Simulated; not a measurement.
## Phonon spectrum of Sc2InNi2

All numbers below come from DFT PBE, scalar-relativistic, plane waves, PAW. Plane waves to 420 eV; Γ-centred k mesh 6×6×12; Fermi-Dirac smearing of 0.15 eV. No spin polarisation. Phonons by linear response, acoustic sum rule imposed.

Relaxed structure:
```xyz
10
Lattice="7.1803 0.0000 0.0000 0.0000 7.1803 0.0000 0.0000 0.0000 3.3601" Properties=species:S:1:pos:R:3 pbc="T T T"
Sc    1.2113    4.8014    1.6801
Sc    2.3789    1.2113    1.6801
Sc    4.8014    5.9690    1.6801
Sc    5.9690    2.3789    1.6801
In    0.0000    0.0000    0.0000
In    3.5901    3.5901    0.0000
Ni    2.7004    6.2906    0.0000
Ni    0.8897    2.7004    0.0000
Ni    6.2906    4.4799    0.0000
Ni    4.4799    0.8897    0.0000
```

It was relaxed at this level from a Materials Project cell. In a metal, frequencies and elastic constants depend on the k mesh and the smearing, soft modes and shear constants most. The q mesh is coarse, so values between its points are rough.

Force constants from linear response on a 1×1×2 q mesh.

Path: Γ–X–M–Γ–Z–R–A–Z | X–R | M–A. Only the points of the 1×1×2 mesh were computed; the rest is interpolation, which is rough on so few points. On the mesh no mode is imaginary. Distance along the path (Å⁻¹), then the branches (cm⁻¹, negative for imaginary):
```
0.000  0 0 0 91 91 91 96 106 110 120 120 122 125 131 131 152 152 172 172 176 180 180 191 196 196 199 207 207 217 223
0.109  15 17 25 89 90 90 98 106 110 118 120 120 123 131 135 147 153 171 174 177 180 182 188 197 198 199 206 206 218 223
0.219  30 34 48 82 86 90 102 106 109 113 115 119 122 133 137 139 157 170 178 179 182 182 185 197 198 201 204 204 218 222
0.328  45 51 67 73 78 89 105 106 109 109 113 119 121 124 135 139 162 172 175 176 185 186 189 195 199 201 202 203 219 221
0.438  58 58 66 66 84 84 107 107 108 108 114 114 119 119 138 138 169 169 174 174 188 188 192 192 199 199 202 202 220 220
0.547  58 58 67 67 86 86 107 107 107 107 111 111 123 123 137 137 168 168 175 175 188 188 192 192 199 199 202 202 220 220
0.656  58 58 72 72 92 92 103 103 105 105 108 108 126 126 136 136 165 165 177 177 188 188 191 191 198 198 200 200 222 222
0.766  59 59 78 78 92 92 98 98 106 106 110 110 127 127 135 135 162 162 180 180 189 189 189 189 198 198 199 199 222 222
0.875  60 60 81 81 91 91 95 95 106 106 113 113 126 126 135 135 160 160 182 182 188 188 189 189 198 198 199 199 223 223
1.030  52 64 69 83 91 96 98 99 102 105 107 115 126 129 134 136 158 167 177 182 186 187 191 192 195 198 200 201 222 223
1.184  37 48 70 76 86 91 102 103 106 108 111 117 125 133 136 139 154 172 177 180 181 185 189 195 198 198 202 204 219 222
1.339  19 25 36 86 89 91 99 106 110 116 117 118 124 131 137 146 152 171 175 180 180 182 186 197 198 200 204 206 218 223
1.494  0 0 0 91 91 91 96 106 110 120 120 122 125 131 131 152 152 172 172 176 180 180 191 196 196 199 207 207 217 223
1.728  36 36 50 82 93 93 107 109 110 119 120 120 126 126 132 149 149 168 174 176 186 186 195 195 198 202 204 204 217 221
1.961  70 70 76 86 96 96 96 108 111 114 114 123 124 124 141 141 153 163 177 181 186 186 194 194 206 206 210 213 216 217
2.195  60 74 90 90 98 98 98 109 112 112 122 124 124 133 137 137 159 172 172 175 178 188 188 188 208 210 220 220 224 227
2.429  35 74 84 84 98 109 109 110 113 113 124 124 128 137 139 139 157 162 162 179 184 184 188 191 201 208 225 225 228 233
2.538  38 74 82 87 98 107 109 112 112 114 124 124 125 136 139 139 159 163 164 179 183 184 187 190 202 208 224 225 229 233
2.647  45 76 76 92 98 105 110 110 112 117 119 124 125 133 138 139 164 165 169 178 181 182 184 189 204 208 224 224 231 233
2.757  53 69 81 94 99 105 108 110 112 113 121 125 125 129 138 138 168 169 174 175 180 180 181 186 206 207 223 224 232 233
2.866  61 61 87 87 106 106 106 106 111 111 125 125 126 126 138 138 171 171 175 175 177 177 184 184 207 207 223 223 232 232
2.976  63 63 87 87 105 105 106 106 111 111 125 125 127 127 138 138 170 170 175 175 178 178 183 183 207 207 223 223 233 233
3.085  67 67 87 87 102 102 105 105 110 110 124 124 130 130 138 138 170 170 175 175 180 180 184 184 206 206 222 222 233 233
3.195  71 71 88 88 98 98 104 104 110 110 123 123 133 133 138 138 169 169 174 174 179 179 185 185 206 206 222 222 234 234
3.304  73 73 89 89 95 95 104 104 110 110 122 122 135 135 136 136 169 169 174 174 179 179 186 186 206 206 222 222 234 234
3.458  66 73 84 93 94 103 104 105 110 111 122 124 130 134 136 139 168 171 172 177 179 180 182 186 205 206 222 222 233 234
3.613  53 74 82 90 98 104 108 110 112 113 120 125 126 133 135 141 165 167 174 176 179 182 182 188 204 207 223 223 232 233
3.768  41 74 83 86 99 106 109 111 112 115 123 124 124 136 136 140 161 163 167 179 181 184 186 190 203 208 224 224 230 233
3.923  35 74 84 84 98 109 109 110 113 113 124 124 128 137 139 139 157 162 162 179 184 184 188 191 201 208 225 225 228 233
4.040  60 60 66 66 87 87 105 105 109 109 116 116 120 120 136 136 166 166 178 178 187 187 192 192 199 199 203 203 220 220
4.273  66 66 77 77 98 98 103 103 113 113 119 119 125 125 127 127 161 161 184 184 188 188 194 194 197 197 208 208 218 218
4.507  77 77 82 82 97 97 107 107 110 110 123 123 127 127 132 132 162 162 181 181 182 182 189 189 207 207 216 216 221 221
4.741  64 64 86 86 104 104 107 107 110 110 126 126 126 126 137 137 169 169 176 176 179 179 184 184 207 207 222 222 231 231
4.858  60 60 81 81 91 91 95 95 106 106 113 113 126 126 135 135 160 160 182 182 188 188 189 189 198 198 199 199 223 223
5.091  69 69 80 80 93 93 96 96 109 109 116 116 122 122 136 136 163 163 181 181 191 191 192 192 197 197 198 198 223 223
5.325  78 78 88 88 91 91 104 104 116 116 117 117 117 117 132 132 168 168 182 182 186 186 191 191 200 200 206 206 224 224
5.559  76 76 90 90 99 99 100 100 113 113 122 122 128 128 130 130 172 172 176 176 184 184 185 185 205 205 217 217 229 229
5.793  73 73 89 89 95 95 104 104 110 110 122 122 135 135 136 136 169 169 174 174 179 179 186 186 206 206 222 222 234 234
```

Run time: the PBE phonon run behind this needed 15 min of wall time on 4 threads of AMD EPYC 7R43 (Zen 3), with a peak memory of 4.9 GiB. Launch command: `dft run input.yaml --threads 4 --pin off --max-ram 8192MiB --backend cpu --events-out ev --progress --plain --runs-dir out`. The host was shared, so the time is rough. The program was a development build.
